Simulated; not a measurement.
## NbTe2 under changes of volume

One of the cells (28.563 Å³/atom); the others are scaled copies at fixed shape and fractional positions:

```
Te Nb
1.0
     3.72046    0.00000    0.00000
    -1.86023    3.22202    0.00000
     0.00000    0.00000    7.14827
Te Nb
2 1
Direct
  0.33333 0.66667 0.25437
  0.66667 0.33333 0.74563
  0.00000 0.00000 0.00000
```

Measurements of this composition are mostly on another form, of space group No. 12.

```yaml
Program: an electronic-structure code
Functional: r2SCAN
Potentials_or_basis: all-electron LAPW, scalar-relativistic
Cutoff: 218 eV (chosen from the basis error)
Basis_error_allowed: 0.002 eV/atom
k_mesh: 8 × 8 × 4
Occupations: fermi-dirac, width 0.05 eV
Spin: no spin polarisation
```

| volume (Å³/atom) | energy over the lowest point (meV/atom) | pressure (GPa) | largest force (eV/Å) |
| --- | --- | --- | --- |
| 26.849 | 20.23 | 4.8 | 0.706 |
| 27.421 | 6.95 | 2.8 | 0.424 |
| 27.992 | 0.45 | 1.0 | 0.162 |
| 28.563 | 0.00 | -0.6 | 0.081 |
| 29.134 | 5.03 | -2.1 | 0.307 |
| 29.706 | 14.94 | -3.4 | 0.517 |
| 30.277 | ? | ? | ? |

**Question.** What does the run at 30.277 Å³/atom give?

**Answer.** Energy over the lowest point 29.30 meV/atom; pressure -4.5 GPa; largest force 0.713 eV/Å.

Worked out: A Birch-Murnaghan fit of order 3 (a polynomial in V^(-2/3)) to the other rows has its minimum at 28.32 Å³/atom with B0 = V·E''(V) = 79 GPa and B' = 4.3 at fixed shape and positions, which overstates the stiffness. It gives 29.25 meV/atom at 30.277 Å³/atom, against the run's 29.30, and -dE/dV = -4.6 GPa, against -4.5.

Energies are extrapolated to zero smearing.

Timing: 7 timed runs behind this (r2SCAN single point; inputs of 3 atoms) took 18 to 26 s of wall time each (median 21 s), on 2 threads of Intel Xeon at 2.7 GHz. Launch command: `dft run input.yaml --threads 2 --pin off --max-ram 6144MiB --backend cpu --events-out ev --progress --plain --runs-dir out`. The hosts were shared, and the program was a development build.
